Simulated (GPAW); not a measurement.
Runs of GPAW 26.7.0 on ZrTiN2. It takes space group P4/mmm (No. 123, tetragonal). The conventional cell has a = 3.159 Å, b = 3.159 Å, c = 4.460 Å, α = 90.00°, β = 90.00°, γ = 90.00°. Zr (site symmetry 4/mmm) has 6 N at 2.23 Å as nearest neighbours. Ti (site symmetry 4/mmm) has 6 N at 2.23 Å as nearest neighbours. Around N (site symmetry 4/mmm) lie 2 Ti at 2.23 Å and 4 Zr at 2.23 Å. N (site symmetry 4/mmm) is surrounded by 2 Zr at 2.23 Å and 4 Ti at 2.23 Å. The cell comes from a database or a generator and needn't be the stable form of this composition.

| task | level | U | cell | k mesh | band path | band points | optimizer | fmax | max steps | gap on the mesh (eV) | pressure (GPa) | relaxed volume (Å³/atom) |
| --- | --- | --- | --- | --- | --- | --- | --- | --- | --- | --- | --- | --- |
| band structure | PBEsol+U | Ti d U = 8 eV | as given | 7 × 7 × 5 | GXMGZRAZ,XR,MA | 80 | - | - | - | - | -5.8 | - |
| band structure | PBEsol+U | Ti d U = 3 eV | as given | 7 × 7 × 5 | GXMGZRAZ,XR,MA | 80 | - | - | - | - | -9.5 | - |
| band structure | PBEsol+U | Ti d U = 6 eV | as given | 7 × 7 × 5 | GXMGZRAZ,XR,MA | 80 | - | - | - | - | -7.6 | - |
| relaxation of cell and atoms | PBEsol+D3(BJ)+ATM | - | relaxed | 6 × 6 × 5 | - | - | BFGS | 0.02 eV/Å | 60 | none | 0.0 | 10.45 |
| single point | PBEsol | - | as given | 8 × 8 × 6 | - | - | - | - | - | none | (a) | - |
| relaxation of cell and atoms | PBEsol+D3(BJ) | - | relaxed | 6 × 6 × 5 | - | - | BFGS | 0.02 eV/Å | 60 | none | 0.0 | 10.40 |
| relaxation of cell and atoms | PBEsol+D4 | - | relaxed | 6 × 6 × 5 | - | - | BFGS | 0.02 eV/Å | 60 | none | 0.0 | (b) |
| band structure | PBEsol+U | Ti d U = 1 eV | as given | 7 × 7 × 5 | GXMGZRAZ,XR,MA | 80 | - | - | - | - | -10.7 | - |
| relaxation of cell and atoms | PBEsol+D3 | - | relaxed | 6 × 6 × 5 | - | - | BFGS | 0.02 eV/Å | 60 | none | 0.0 | 10.46 |
| band structure | PBEsol+U | Ti d U = 2 eV | as given | 7 × 7 × 5 | GXMGZRAZ,XR,MA | 80 | - | - | - | - | -10.1 | - |
| band structure | PBEsol+U | Ti d U = 4 eV | as given | 7 × 7 × 5 | GXMGZRAZ,XR,MA | 80 | - | - | - | - | (c) | - |
| relaxation of cell and atoms | PBEsol | - | relaxed | 6 × 6 × 5 | - | - | BFGS | 0.02 eV/Å | 60 | none | -0.1 | (d) |

Alike in all rows: potentials or basis PAW data sets generated in the run's folder for this functional, pw; no spin polarisation; cutoff (eV) 800; smearing fermi-dirac 0.05 eV.

Q: Estimate the missing entries.

A: (a) -11.1; (b) 10.52; (c) -8.9; (d) 10.65.

Caveats: U without spin polarisation on a metal has little footing (some runs); the real-space grid changes only in steps as the cell moves (some runs); pairwise dispersion overbinds metals, which lowers pressure and volume (some runs).

A k mesh can miss the band edges, and the runs leave out spin-orbit coupling on Zr.

A gap of «none» marks a metal or a gap under the smearing width.

Not every run made on this cell is shown here.

Run times: 12 timed runs behind this (inputs of 4 atoms) needed 66 s to 3.4 min of wall time each (median 2.3 min), on one thread of various Arm Neoverse and Intel Xeon processors. For example: PBEsol single point, 66 s; PBEsol+U band structure (6 runs), 1.9 to 2.6 min each; PBEsol cell relaxation, 3.2 min; PBEsol+D3 cell relaxation, 3.3 min; PBEsol+D4 cell relaxation, 3.3 min; PBEsol+D3(BJ) cell relaxation, 3.4 min. This isn't a like-for-like benchmark. The hosts were shared, so the times are rough.
